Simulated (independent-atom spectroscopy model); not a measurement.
k-ratios are calculated against notional pure-element standards by Monte Carlo with 8000 tracks; absorption is included, secondary fluorescence is not, and H to Be give no line.

Task: At 25 keV and take-off angle 40° a compound of density 4.523 g/cm³ gives the k-ratios Zn Kα 0.131, Ag Lα 0.352, Ge Lα 0.0609, S Kα 0.200. It holds only these elements. What is its simplest formula?

Result: The composition follows by iterating the matrix correction: ZnAg₂GeS₄, with mass fractions Zn 13.6 %, Ag 44.8 %, Ge 15.1 %, S 26.6 %. The matrix corrections, mass fraction over k-ratio, are Zn 1.04, Ag 1.27, Ge 2.47, S 1.33; the escaping fractions of the generated X-rays are Zn 0.94, Ag 0.62, Ge 0.20, S 0.57.

Run: 1.2 s of CPU time on 1 thread of Intel(R) Xeon(R) Processor @ 2.60GHz (shared host), peak memory 0.87 GiB. The time includes the standards where they had not yet been cached.
